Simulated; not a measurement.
**What DFT gives for LiPd (P-6m2)**

Conventional cell: a = 2.743 Å, b = 2.743 Å, c = 4.145 Å, α = 90.00°, β = 90.00°, γ = 120.00°. Li (atom 1) is surrounded by 6 Pd at 2.61 Å and 6 Li at 2.74 Å. Pd (atom 2) has 6 Li at 2.61 Å and 6 Pd at 2.74 Å as nearest neighbours.

The program runs use the cell relaxed by PAW under their functional.

**Question.** What do its conduction electrons give? (PBEsol, all-electron LAPW, scalar-relativistic; a = 2.743, c = 4.145 Å; k mesh 16×16×10, fine mesh 24×24×16, Fermi-Dirac smearing of 0.100 eV, basis error target 1 meV/atom)

**Answer.** Fermi-surface sums: N(E_F) = 0.37 states/eV/atom, ħω_p (r.m.s. of x, y, z) = 6.3 eV, Fermi speed = 0.65×10⁶ m/s.

**Question.** How does it vibrate? (PBEsol, all-electron LAPW, scalar-relativistic; a = 2.741, c = 4.147 Å; k mesh 14×14×8, Fermi-Dirac smearing of 0.050 eV, basis error target 1 meV/atom; q mesh 2×2×2)

**Answer.** Harmonic phonons by finite displacements (negative means unstable): highest mode = 465 cm⁻¹, lowest at M = 116 cm⁻¹, lowest at A = 49.0 cm⁻¹, lowest at L = 118 cm⁻¹, lowest optical at Γ = 190 cm⁻¹, highest at Γ = 408 cm⁻¹.

**Question.** How stiff is it? (LDA, all-electron LAPW, scalar-relativistic; a = 2.710, c = 4.074 Å; k mesh 18×18×10, strains of ±0.005, Fermi-Dirac smearing of 0.100 eV, basis error target 1 meV/atom)

**Answer.** Elastic moduli (Hill averages, relaxed ions; θ_D from sound speeds over directions): B = 103 GPa, G = 41.5 GPa, C11 = 213 GPa, C33 = 146 GPa, C44 = 24.7 GPa, ν = 0.323, θ_D = 332 K.

Keep in mind: these sums move with the mesh, by several per cent and more for small sheets (Fermi surface); responses of metals move with mesh and smearing (phonons, moduli); the softest shear constant rests on one k mesh, and a soft shear can herald a distortion on cooling (moduli); elastic stability says nothing of phonons or of other phases (moduli).

Wall time of the runs: PBEsol band structure (2 atoms), 2.6 min on one thread of Intel Xeon 6975P-C (Granite Rapids); LDA elastic-constant run (2 atoms), 34 min on one thread of Arm Neoverse V2; PBEsol phonon run, 83 min on one thread of Arm Neoverse V2. Launch command of the longest: `dft run input.yaml --threads 1 --pin off --max-ram 3072MiB --backend cpu --events-out ev --progress --plain --runs-dir out`. This isn't a like-for-like benchmark. The hosts were shared with other jobs. The program was a development build.
